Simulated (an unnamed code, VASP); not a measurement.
# Two plane-wave programs on BeH2O2

```
CELL_PARAMETERS angstrom
4.83632 0.00000 0.00000
0.00000 4.84435 0.00000
0.00000 0.00000 5.79268
ATOMIC_POSITIONS crystal
Be 0.57525 0.17175 0.87482
Be 0.07525 0.32825 0.12518
Be 0.92475 0.82825 0.37482
Be 0.42475 0.67175 0.62518
H 0.49745 0.41326 0.20259
H 0.99745 0.08674 0.79741
H 0.00254 0.58674 0.70259
H 0.50255 0.91326 0.29741
H 0.69283 0.75431 0.94076
H 0.19283 0.74569 0.05924
H 0.80717 0.24569 0.44076
H 0.30717 0.25431 0.55924
O 0.41047 0.26613 0.11003
O 0.91047 0.23387 0.88997
O 0.08953 0.73388 0.61003
O 0.58953 0.76612 0.38997
O 0.53446 0.83342 0.85676
O 0.03446 0.66658 0.14324
O 0.96554 0.16658 0.35676
O 0.46554 0.33343 0.64324
```

The cell comes from a database or a generator and needn't be the stable form of this composition.

Alike in both runs: task electric field gradients; functional PBE; k mesh 4 × 4 × 4; occupations fermi-dirac, width 0.02 eV; no spin polarisation.

|  | VASP | unnamed code |
| --- | --- | --- |
| version | VASP 6.6.1 | unnamed code |
| potentials or method | VASP PAW PBE potentials, release 64 (Be, H, O) | plane-wave PAW, scalar-relativistic |
| plane-wave cutoff (eV) | 520 | 420 |
| valence electrons in the cell | 64 | 64 |

VASP gave:

```
gap on the k mesh at the Fermi level (eV)                      : 5.45
pressure (GPa)                                                 : 0.4
largest component of the traceless stress (GPa)                : 0.50
rms of the force components (eV/Å)                             : 0.067
Vzz of the field gradient on the site that differs most (V/Å²) : 113.2
```

Question: Which values does the unnamed code return?

Answer: gap on the k mesh at the Fermi level (eV): 5.47; pressure (GPa): 0.3; largest component of the traceless stress (GPa): 0.55; rms of the force components (eV/Å): 0.106; Vzz of the field gradient on the site that differs most (V/Å²): 114.5.

Atom by atom the forces differ by 0.043 eV/Å (rms over components).

Expect the measured gap to be larger: semilocal functionals such as PBE lack the derivative discontinuity.

Run times:

|  | VASP | unnamed code |
| --- | --- | --- |
| wall time | not given | 22 s |
| run on | 1 core | 1 thread |
| processor | AMD EPYC 7571 | Arm Neoverse V2 |
| launch command | `mpirun -np 1 vasp_std > vasp.out` | `dft run input.yaml --threads 1 --pin off --max-ram 2560MiB --backend cpu --events-out ev --progress --plain --runs-dir out` |

Each run was timed once on a host shared with other jobs, which can slow it. A time includes anything else that the run computed. The unnamed code was a development build.
